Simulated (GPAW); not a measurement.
# Bi2TeSe2 (Skippenite) (R-3m) in GPAW: notebook

One crystal, Bi2TeSe2 (Skippenite), is run at these levels: PBE, LDA, PBEsol; tasks: band structure.

Program: GPAW 26.7.0. These are calculated values, not measurements. Logs are shortened: lines on timing, memory, paths and dates and some standing lists are left out, and cuts for length are marked. The log counts tension as positive stress, the text compression.

**1. Starting point**

Symmetry: R-3m, No. 166, trigonal system. The conventional cell has a = 4.183 Å, b = 4.183 Å, c = 29.137 Å, α = 90.00°, β = 90.00°, γ = 120.00°. Around Bi (site symmetry 3m) lie 3 Se at 2.93 Å and 3 Te at 3.06 Å. Around Te (site symmetry -3m) lie 6 Bi at 3.06 Å. Se (site symmetry 3m) has 3 Bi at 2.93 Å as nearest neighbours.

**2. Band structure, PBE**

run.py reads:

```python
from ase import Atoms
from ase.dft.bandgap import bandgap
from ase.io import write
from ase.units import GPa
from gpaw import GPAW, PW

atoms = Atoms(['Bi', 'Bi', 'Te', 'Se', 'Se'],
              cell=[[2.0915, 1.207528088, 9.7123333333],
                    [-2.0915, 1.207528088, 9.7123333333],
                    [0.0, -2.415056176, 9.7123333333]],
              scaled_positions=[[0.60194, 0.60194, 0.60194],
                                [0.39806, 0.39806, 0.39806],
                                [0.0, 0.0, 0.0],
                                [0.7884, 0.7884, 0.7884],
                                [0.2116, 0.2116, 0.2116]],
              pbc=True)

calc = GPAW(mode=PW(600),
            xc='PBE',
            kpts={'size': (5, 5, 5), 'gamma': True},
            occupations={'name': 'fermi-dirac', 'width': 0.05},
            nbands=39,
            convergence={'density': 1e-05, 'energy': 1e-05},
            maxiter=150,
            txt='gpaw.txt')
atoms.calc = calc
energy = atoms.get_potential_energy()
forces = atoms.get_forces()
stress = atoms.get_stress()
calc.write('gs.gpw')
write('result.traj', atoms)
print(f'Energy: {energy:.6f} eV')
print('Forces (eV/A):')
print(forces.round(4))
print('Stress (GPa):', (stress / GPa).round(3))
print('Fermi level:', round(calc.get_fermi_level(), 4), 'eV')
print(f'Gap: {bandgap(calc)[0]:.4f} eV, direct: {bandgap(calc, direct=True)[0]:.4f} eV')

path = atoms.cell.bandpath('GLB1,BZGX,QFP1Z,LP', npoints=80, eps=1e-4)
bs_calc = calc.fixed_density(kpts=path, symmetry='off', nbands=64,
                             convergence={'bands': 'CBM+6.0', 'eigenstates': 1e-6}, txt='bands.txt')
bs = bs_calc.band_structure()
bs.write('bs.json')
print(f'Gap on the path: {bandgap(bs_calc)[0]:.4f} eV')
```

Potentials or basis: GPAW PAW data sets (gpaw-data 1.2.1), pw.

Run with:

```console
$ OMP_NUM_THREADS=1 python run.py
```

gpaw.txt:

```text
__  _  _
 | _ |_)|_||  |
 |__||  | ||/\| - 26.7.0

Input parameters:
  mode=PW(ecut=600.0),
  convergence={'density': 1e-05, 'energy': 1e-05},
  kpts=MonkhorstPack(size=(5, 5, 5), gamma=True),
  maxiter=150,
  nbands=39,
  occupations=Occupations(name='fermi-dirac', width=0.05),
  xc=XC(name='PBE')

Diagonalizing LCAO Hamiltonian
Converting LCAO to pw mode

       Se

       Bi

       Bi

       Se

       Te

Atoms  # Å, Bohr magnetons
|   | symbol |         x |         y |         z |    initial magnetic moments |
|---|--------|-----------|-----------|-----------|-----------------------------|
| 0 |     Bi |  0.000000 | -0.000000 | 17.538726 | ( 0.0000,  0.0000,  0.0000) |
| 1 |     Bi |  0.000000 | -0.000000 | 11.598274 | ( 0.0000,  0.0000,  0.0000) |
| 2 |     Te |  0.000000 |  0.000000 |  0.000000 | ( 0.0000,  0.0000,  0.0000) |
| 3 |     Se |  0.000000 |  0.000000 | 22.971611 | ( 0.0000,  0.0000,  0.0000) |
| 4 |     Se | -0.000000 |  0.000000 |  6.165389 | ( 0.0000,  0.0000,  0.0000) |

Unit cell  # Å
| periodic |         x |         y |        z |   lengths |    angles |
|----------|-----------|-----------|----------|-----------|-----------|
|      yes |  2.091500 |  1.207528 | 9.712333 | 10.008092 | 24.125272 |
|      yes | -2.091500 |  1.207528 | 9.712333 | 10.008092 | 24.125272 |
|      yes |  0.000000 | -2.415056 | 9.712333 | 10.008092 | 24.125272 |

Number of symmetries: 12
Symmetry operations  # r_c * U_cc + t_c -> r_c
|    | kind |            matrix            |
|----|------|------------------------------|
|  0 |  E   |  1, 0, 0,  0, 1, 0,  0, 0, 1 |
|  1 |  σ   |  1, 0, 0,  0, 0, 1,  0, 1, 0 |
|  2 |  σ   |  0, 1, 0,  1, 0, 0,  0, 0, 1 |
|  3 |  C3  |  0, 1, 0,  0, 0, 1,  1, 0, 0 |
|  4 |  C3  |  0, 0, 1,  1, 0, 0,  0, 1, 0 |
|  5 |  σ   |  0, 0, 1,  0, 1, 0,  1, 0, 0 |
|  6 |  C2  |  0, 0,-1,  0,-1, 0, -1, 0, 0 |
|  7 |  S6  |  0, 0,-1, -1, 0, 0,  0,-1, 0 |
|  8 |  S6  |  0,-1, 0,  0, 0,-1, -1, 0, 0 |
|  9 |  C2  |  0,-1, 0, -1, 0, 0,  0, 0,-1 |
| 10 |  C2  | -1, 0, 0,  0, 0,-1,  0,-1, 0 |
| 11 |  i   | -1, 0, 0,  0,-1, 0,  0, 0,-1 |

BZ-sampling:
  Number of BZ points: 125
  Number of IBZ points: 19

  Monkhorst-Pack size: [5, 5, 5]
  Monkhorst-Pack shift: [0, 0, 0]

K-points  # in reciprocal-cell coordinates
|     |                                coordinates |     weight |
|-----|--------------------------------------------|------------|
|   0 | (  0.00000000,   0.00000000,   0.00000000) | 0.00800000 |
|   1 | (  0.20000000,   0.00000000,  -0.20000000) | 0.04800000 |
|   2 | (  0.20000000,   0.00000000,   0.00000000) | 0.04800000 |
|   3 | (  0.20000000,   0.20000000,  -0.20000000) | 0.04800000 |
|   4 | (  0.20000000,   0.20000000,   0.00000000) | 0.04800000 |
|   5 | (  0.20000000,   0.20000000,   0.20000000) | 0.01600000 |
|   6 | (  0.40000000,  -0.20000000,  -0.20000000) | 0.04800000 |
|   7 | (  0.40000000,   0.00000000,  -0.40000000) | 0.04800000 |
|   8 | (  0.40000000,   0.00000000,  -0.20000000) | 0.09600000 |
|   9 | (  0.40000000,   0.00000000,   0.00000000) | 0.04800000 |
| ... |                                            |            |
|  18 | (  0.40000000,   0.40000000,   0.40000000) | 0.01600000 |

Plane wave coefficients: 4943
Cutoff: 600.0 eV

Spin-components: 1 (collinear spins)
Bands:           39
Projectors:      27
Spin-degeneracy: 2
Datatype:        complex128

Parallelization:
  kpt:    1
  domain: 1
  band:   1

Density:
  Valence electrons: 48.0
  Components: 1
  Grid points: [60 60 60]
  Charge: 0.0  # |e|

Potential:
  Grid points: [60 60 60]

species:
  Bi:
    name:    Bismuth
    Z:       83.0
    valence: 15
    core:    68
    charge:  0.0  # [|e|]
    compensation charges:
      type: gauss
      rc: 0.38  # [Å]
      lmax: 2
    cutoffs:
      filter: 2.23  # [Å]
      core: 2.33  # [Å]
    projectors
    | kind |    occ | energy [eV] | rcut [Å] |
    |------|--------|-------------|----------|
    |   6s |  2.000 |     -14.385 |    1.286 |
    |   6p |  3.000 |      -4.580 |    1.275 |
    |   5d | 10.000 |     -27.119 |    1.349 |
    |    s |        |      12.827 |    1.286 |
    |    p |        |      22.631 |    1.275 |
    |    d |        |       0.093 |    1.349 |

    Using partial waves for Bi as LCAO basis

  Te:
    name:    Tellurium
    Z:       52.0
    valence: 6
    core:    46
    charge:  0.0  # [|e|]
    compensation charges:
      type: gauss
      rc: 0.36  # [Å]
      lmax: 2
    cutoffs:
      filter: 2.09  # [Å]
      core: 3.17  # [Å]
    projectors
    | kind |    occ | energy [eV] | rcut [Å] |
    |------|--------|-------------|----------|
    |   5s |  2.000 |     -15.089 |    1.180 |
    |   5p |  4.000 |      -5.955 |    1.196 |
    |    s |        |      12.123 |    1.180 |
    |    p |        |      21.256 |    1.196 |
    |    d |        |       0.000 |    1.238 |

    Using partial waves for Te as LCAO basis

  Se:
    name:    Selenium
    Z:       34.0
    valence: 6
    core:    28
    charge:  0.0  # [|e|]
    compensation charges:
      type: gauss
      rc: 0.27  # [Å]
      lmax: 2
    cutoffs:
      filter: 1.77  # [Å]
      core: 2.67  # [Å]
    projectors
    | kind |    occ | energy [eV] | rcut [Å] |
    |------|--------|-------------|----------|
    |   4s |  2.000 |     -17.277 |    0.847 |
    |   4p |  4.000 |      -6.512 |    1.005 |
    |    s |        |       9.935 |    0.847 |
    |    p |        |      20.699 |    1.005 |
    |    d |        |       0.000 |    0.847 |

    Using partial waves for Se as LCAO basis

Reference energy: -1486694.513600  # eV

eigensolver:
  PPCG
  Converge bands: occupied
  niter=2

density mixing:
  MSR1-Mixer
  Pratt-step length: 0.05
  Maximum mixing coefficient: 0.75
  Old densities: 10
  SVD Regularization: 0.005
  Good broyden scale: 1.0
  Trust region scale: 1.0
  Backstep threshold: 4.0
  History deletion threshold: 6.0
  Fourier metric: weight=20.0, sigma=0.015

occupation numbers:
  Fermi-Dirac:
    width: 0.0500  # eV

poisson solver:
  ecut: 4800.0  # eV

xc functional:
  name: PBE with 2 nearest neighbor stencil

convergence criteria:
- Maximum integral of absolute [dens]ity change: 1e-05 electrons / valence electron
- Maximum [total energy] change in last 3 cyles: 1e-05 eV / valence electron
- Maximum integral of absolute [eigenst]ate change: 4e-08 eV^2 / valence electron
maximum number of iterations: 150

SCF iterations
|iter     | |      energy | eigst |  dens |
|---------|-|-------------|-------|-------|
|iter:   1| |  -21.182135 | +0.09 |       |
|iter:   2| |  -20.944792 | -1.89 | -1.21 |
|iter:   3| |  -20.623219 | -2.74 | -1.30 |
|iter:   4| |  -20.604718 | -3.09 | -1.61 |
|iter:   5| |  -20.610372 | -3.71 | -2.01 |
|iter:   6| |  -20.609700 | -4.55 | -2.51 |
|iter:   7| |  -20.609741 | -5.52 | -3.19 |
|iter:   8| |  -20.609767c| -5.93 | -3.70 |
|iter:   9| |  -20.609770c| -6.76 | -4.26 |
|iter:  10| |  -20.609770c| -7.67c| -4.87 |
|iter:  11| |  -20.609770c| -8.10c| -5.46c|

Converged in 11 steps
Energy contributions relative to reference atoms: (reference = -1486694.513600)

Energy contributions:
  Kinetic:          73.830110
  Coulomb:         -69.050954
  Zero:             -2.925074
  External:          0.000000
  Xc:              -22.463801
  Entropy:          -0.000102
  Spinorbit:         0.000000
  ----------------------------
  Free energy:     -20.609821
  Extrapolated:    -20.609770

dipole moment: (0.000000, -0.000000, -124.277334)  # |e|*Ang

Fermi level: 6.334
Eigenvalues  # (at kpt = [0.000, 0.000, 0.000])
| band index |      eig [eV] | occ [0-2] |
|------------|---------------|-----------|
|          0 |       -17.195 |     2.000 |
|        ... |               |           |
|         16 |         4.099 |     2.000 |
|         17 |         4.167 |     2.000 |
|         18 |         4.167 |     2.000 |
|         19 |         4.523 |     2.000 |
|         20 |         4.523 |     2.000 |
|         21 |         5.113 |     2.000 |
[... 8 lines left out ...]
|         30 |        11.488 |     0.000 |
|         31 |        12.281 |     0.000 |
|        ... |               |           |
|         38 |        14.419 |     0.000 |

Gap: 0.466 eV
Transition (v -> c):
  (s=0, k=0, n=23, [0.00, 0.00, 0.00]) -> (s=0, k=0, n=24, [0.00, 0.00, 0.00])
No difference between direct/indirect transitions

Forces  # eV/Ang
|        x |        y |        z |
|----------|----------|----------|
|  0.00000 | -0.00000 | -1.80396 |  # Bi   0
| -0.00000 |  0.00000 |  1.80396 |  # Bi   1
|  0.00000 | -0.00000 |  0.00000 |  # Te   2
|  0.00000 |  0.00000 | -0.48537 |  # Se   3
|  0.00000 |  0.00000 |  0.48537 |  # Se   4

Stress tensor  # eV/Ang^3
|         x |         y |         z |
|-----------|-----------|-----------|
| -0.027255 | -0.000000 |  0.000000 |
| -0.000000 | -0.027255 | -0.000000 |
|  0.000000 | -0.000000 | -0.029584 |

# Writing to gs.gpw (mode='')
```

stdout:

```text
<dir> UserWarning: The angles between your unit-cell vectors are 24.1, 24.1 and 24.1 degrees.  Results may be wrong!  Please Niggli-reduce your unit-cell so that the angles are closer to 90 degrees:

  from ase.build import niggli_reduce
  niggli_reduce(atoms)

  warnings.warn(
Energy: -20.609770 eV
Forces (eV/A):
[[ 0.     -0.     -1.804 ]
 [-0.      0.      1.804 ]
 [ 0.     -0.      0.    ]
 [ 0.      0.     -0.4854]
 [ 0.      0.      0.4854]]
Stress (GPa): [-4.367 -4.367 -4.74  -0.     0.    -0.   ]
Fermi level: 6.3344 eV
Gap: 0.4660 eV, direct: 0.4660 eV
Gap on the path: 0.4660 eV
```

Run time: 26 min. Hardware: 1 thread of Intel Xeon at 2.70GHz, shared host; peak memory 1.1 GiB.

What came out:

```yaml
Free_energy: -20.6098 eV
Pressure: 4.5 GPa
Largest_force: 1.804 eV/Å
Band_gap_on_the_k_mesh: 0.47 eV, direct
Band_gap_along_the_path: 0.47 eV, direct
```

Forces on the atoms (eV/Å):
```
Bi   0.000  0.000 -1.804
Bi   0.000  0.000  1.804
Te   0.000  0.000  0.000
Se   0.000  0.000 -0.485
Se   0.000  0.000  0.485
```

Levels at the corners of the path, in eV from the valence-band top:
```
point  band 20  band 21  band 22  band 23  band 24  band 25  band 26  band 27  band 28  band 29
    Γ    -1.58    -1.58    -0.99    -0.99     0.00     0.47     0.98     0.98     2.25     2.66
    L    -2.86    -2.67    -2.12    -1.03    -0.49     0.89     1.44     2.71     3.35     3.56
   B1    -3.24    -2.56    -1.82    -0.93    -0.65     1.64     1.85     2.55     4.15     4.80
    B    -3.24    -2.56    -1.82    -0.93    -0.65     1.64     1.85     2.55     4.15     4.80
    Z    -1.36    -1.28    -1.24    -1.24    -0.45     0.94     1.25     1.25     1.97     2.39
    Γ    -1.58    -1.58    -0.99    -0.99     0.00     0.47     0.98     0.98     2.25     2.66
    X    -2.95    -2.88    -1.66    -1.13    -0.60     1.57     2.22     2.32     4.40     4.45
    Q    -2.95    -2.88    -1.66    -1.13    -0.60     1.57     2.22     2.32     4.40     4.45
    F    -2.29    -1.87    -1.74    -1.55    -0.90     1.31     1.83     2.04     3.13     3.34
   P1    -2.42    -2.32    -1.39    -1.30    -1.08     1.46     1.71     1.86     3.10     3.55
    Z    -1.36    -1.28    -1.24    -1.24    -0.45     0.94     1.25     1.25     1.97     2.39
    L    -2.86    -2.67    -2.12    -1.03    -0.49     0.89     1.44     2.71     3.35     3.56
    P    -2.42    -2.32    -1.39    -1.30    -1.08     1.46     1.71     1.86     3.10     3.55
```

Caveat: spin-orbit coupling is left out, which as a rule narrows the gap of such compounds by several tenths of an eV; forces of over 1 eV/Å show positions far from the minimum, so gaps and moduli don't describe the material at rest; the program warned that so skewed a cell can give wrong results.

**3. Band structure, LDA**

Changes to run.py since step 2:

```diff
@@ -18,3 +18,3 @@
 calc = GPAW(mode=PW(600),
-            xc='PBE',
+            xc='LDA',
             kpts={'size': (5, 5, 5), 'gamma': True},
```

Potentials or basis: the program's PAW data sets (release 1.2.1) made for this functional, pw.

Run with:

```console
$ OMP_NUM_THREADS=1 python run.py
```

Wall time 25 min (1 thread of Intel Xeon at 2.70GHz, shared host); peak memory 1.1 GiB.

The run converged. Its results:

```yaml
Free_energy: -24.1073 eV
Pressure: 0.2 GPa
Largest_force: 1.727 eV/Å
Band_gap_on_the_k_mesh: 0.37 eV, direct
Band_gap_along_the_path: 0.37 eV, direct
```

Forces on the atoms (eV/Å):
```
Bi   0.000  0.000 -1.727
Bi   0.000  0.000  1.727
Te   0.000  0.000  0.000
Se   0.000  0.000 -0.633
Se   0.000  0.000  0.633
```

Stress tensor (GPa, compression positive):
```
0.12 0.00 0.00
0.00 0.12 0.00
0.00 0.00 0.24
```

Levels at the corners of the path, in eV from the valence-band top:
```tsv
point	band 20	band 21	band 22	band 23	band 24	band 25	band 26	band 27	band 28	band 29
Γ	-1.55	-1.55	-0.94	-0.94	0.00	0.37	0.95	0.95	2.18	2.62
L	-2.87	-2.66	-2.13	-0.99	-0.48	0.81	1.42	2.69	3.37	3.48
B1	-3.25	-2.56	-1.81	-0.91	-0.64	1.58	1.80	2.52	4.09	4.74
B	-3.25	-2.56	-1.81	-0.91	-0.64	1.58	1.80	2.52	4.09	4.74
Z	-1.34	-1.33	-1.20	-1.20	-0.47	0.89	1.23	1.23	1.89	2.33
Γ	-1.55	-1.55	-0.94	-0.94	0.00	0.37	0.95	0.95	2.18	2.62
X	-2.95	-2.89	-1.64	-1.13	-0.58	1.50	2.18	2.28	4.34	4.39
Q	-2.95	-2.89	-1.64	-1.13	-0.58	1.50	2.18	2.28	4.34	4.39
F	-2.28	-1.88	-1.75	-1.51	-0.89	1.25	1.79	2.02	3.14	3.26
P1	-2.40	-2.33	-1.35	-1.28	-1.09	1.40	1.67	1.84	3.09	3.50
Z	-1.34	-1.33	-1.20	-1.20	-0.47	0.89	1.23	1.23	1.89	2.33
L	-2.87	-2.66	-2.13	-0.99	-0.48	0.81	1.42	2.69	3.37	3.48
P	-2.40	-2.33	-1.35	-1.28	-1.09	1.40	1.67	1.84	3.09	3.50
```

Caveat: spin-orbit coupling is left out, which as a rule narrows the gap of such compounds by several tenths of an eV; forces of over 1 eV/Å show positions far from the minimum, so gaps and moduli don't describe the material at rest; the program warned that so skewed a cell can give wrong results. A hybrid or GW would open this gap; LDA tends to underestimate it.

**4. Band structure, PBEsol**

Changes to run.py since step 3:

```diff
@@ -4,3 +4,5 @@
 from ase.units import GPa
-from gpaw import GPAW, PW
+from gpaw import GPAW, PW, setup_paths
+
+setup_paths.insert(0, '.')
 
@@ -18,3 +20,3 @@
 calc = GPAW(mode=PW(600),
-            xc='LDA',
+            xc='PBEsol',
             kpts={'size': (5, 5, 5), 'gamma': True},
```

Potentials or basis: PAW data sets generated in the run's folder for this functional, pw.

Run with:

```console
$ gpaw-setup -f PBEsol Bi Se Te
$ OMP_NUM_THREADS=1 python run.py
```

It took 25 min on 1 thread of Intel Xeon at 2.70GHz, shared host; peak memory 1.1 GiB.

The run converged. Its results:

- Free energy: -22.6233 eV
- Pressure: 1.6 GPa
- Largest force: 1.740 eV/Å
- Band gap on the k mesh: 0.40 eV, direct
- Band gap along the path: 0.40 eV, direct

Forces on the atoms (eV/Å):
```
Bi   0.000  0.000 -1.740
Bi   0.000  0.000  1.740
Te   0.000  0.000  0.000
Se   0.000  0.000 -0.577
Se   0.000  0.000  0.577
```

Stress tensor (GPa, compression positive):
```
1.51 0.00 0.00
0.00 1.51 0.00
0.00 0.00 1.84
```

Levels at the corners of the path, in eV from the valence-band top:
```csv
point,band 22,band 23,band 24,band 25,band 26,band 27
Γ,-0.97,-0.97,0.00,0.40,0.97,0.97
L,-2.14,-1.01,-0.48,0.84,1.43,2.71
B1,-1.82,-0.92,-0.64,1.61,1.83,2.54
B,-1.82,-0.92,-0.64,1.61,1.83,2.54
Z,-1.22,-1.22,-0.46,0.91,1.24,1.24
Γ,-0.97,-0.97,0.00,0.40,0.97,0.97
X,-1.66,-1.13,-0.59,1.53,2.20,2.31
Q,-1.66,-1.13,-0.59,1.53,2.20,2.31
F,-1.75,-1.53,-0.90,1.27,1.81,2.04
P1,-1.37,-1.30,-1.09,1.42,1.69,1.86
Z,-1.22,-1.22,-0.46,0.91,1.24,1.24
L,-2.14,-1.01,-0.48,0.84,1.43,2.71
P,-1.37,-1.30,-1.09,1.42,1.69,1.86
```

Caveat: spin-orbit coupling is left out, which as a rule narrows the gap of such compounds by several tenths of an eV; forces of over 1 eV/Å show positions far from the minimum, so gaps and moduli don't describe the material at rest; the program warned that so skewed a cell can give wrong results. PBEsol gaps usually lie below the measured ones, often by a third to a half.
